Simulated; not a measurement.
Take a crystal in which Pd has been replaced by Rh on all its sites, with the cell rescaled by a rough guess (in some cases also distorted within its space group) and nothing relaxed:

```xyz
12
Lattice="7.0404 0.0000 0.0000 0.0000 4.4315 0.0000 0.0000 0.0000 8.1315" Properties=species:S:1:pos:R:3 pbc="T T T"
Zr    3.6617    1.1079    5.6782
Zr    6.8989    3.3236    1.6125
Zr    0.1415    1.1079    6.5190
Zr    3.3787    3.3236    2.4533
Sb    1.8192    1.1079    0.8863
Sb    1.7010    3.3236    4.9521
Sb    5.3395    1.1079    3.1794
Sb    5.2212    3.3236    7.2452
Rh    4.6108    1.1079    0.5529
Rh    5.9499    3.3236    4.6187
Rh    1.0906    1.1079    3.5128
Rh    2.4297    3.3236    7.5786
```

Level of theory: DFT PBEsol, scalar-relativistic, plane waves, PAW.

Settings: cutoff 420 eV, Γ-centred mesh 6×8×6 on the computed 12-atom cell, Gaussian smearing of 0.10 eV; no spin polarisation.

(1) What pressure does the cell carry?

(2) Is it a metal on this mesh?

(3) What is its energy against the elements in their standard states?

Spin-orbit coupling is left out, which matters for the bands of heavy elements.

## Answers

(1) The pressure is -15.8 GPa (positive in compression), so the cell would contract.

(2) Yes, a band crosses the Fermi level.

(3) -0.707 eV/atom at this unrelaxed geometry, with the elements in the same functional.

Time and hardware: 4 timed runs behind this took 1.2 s to 1.7 min of wall time each, on 2 to 4 threads (processor not recorded). Among them: PBEsol single point, 1.7 min on 2 threads. Launch command of the longest: `dft run input.yaml --threads 2 --pin off --max-ram 2662MiB --backend cpu --events-out ev --progress --plain --runs-dir out`. The program was a development build.
